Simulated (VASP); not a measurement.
Crystal: CrBr2.

```
CELL_PARAMETERS angstrom
3.74467 -1.83106 0.00000
3.74467 1.83106 0.00000
-0.72685 0.00000 6.46595
ATOMIC_POSITIONS crystal
Br 0.35423 0.35423 0.76677
Br 0.64577 0.64577 0.23323
Cr 0.00000 0.00000 0.00000
```

The cell is a database's computed one.

* Program: VASP 6.6.1
* Task: single point
* Functional: PBEsol
* Potentials or basis: VASP PAW PBE potentials, release 64 (Br, Cr_pv)
* Cutoff: 520 eV
* k mesh: 8 × 8 × 4
* Occupations: fermi-dirac, width 0.05 eV
* Spin: collinear spin, ferromagnetic start
* Starting moments: [0.0, 0.0, 3.0] μB

On this cell: pressure -2.3 GPa; largest force 0.384 eV/Å; net moment 4.00 μB per cell; site moments Br -0.03; Cr +3.69 μB; band gap on the k mesh 0.39 eV, indirect (least direct gap 0.59 eV).

The same run follows on a disturbed copy (atoms moved at random, drawn with an rms of 0.05 Å):

```
Br Cr
1.0
     3.74467   -1.83106    0.00000
     3.74467    1.83106    0.00000
    -0.72685    0.00000    6.46595
Br Cr
2 1
Cartesian
  2.0487 0.0020 4.9548
  4.7354 -0.0410 1.4943
  -0.0148 -0.0380 -0.0192
```

Q: What does the disturbed cell give?

A: The energy moves by +6.2 meV/atom; pressure -2.7 GPa; largest force 0.583 eV/Å; net moment 4.00 μB per cell; site moments Br -0.03; Cr +3.69 μB; band gap on the k mesh 0.33 eV, indirect (least direct gap 0.50 eV).

Forces on the atoms (eV/Å):
```
Br   0.149 -0.149  0.371
Br  -0.243  0.018 -0.529
Cr   0.094  0.131  0.158
```

Stress tensor (GPa, compression positive):
```
-2.27  0.22 -1.06
 0.22 -3.38  0.44
-1.06  0.44 -2.51
```

Caveats: the PAW data sets were made with another functional, which shifts forces and pressure a little; this functional lacks dispersion, which binds the layers, so the pressure and a relaxed spacing across them are unreliable (some runs).

A k mesh can miss the band edges.

Run times: of two timed runs behind this (PBEsol single point; inputs of 3 atoms), the shorter took 3.8 min of wall time and the longer 7.8 min, on one MPI rank of Intel Xeon Platinum 8488C (Sapphire Rapids). Launch command: `mpirun -np 1 vasp_std > vasp.out`. The hosts were shared with other jobs, which can slow a run.
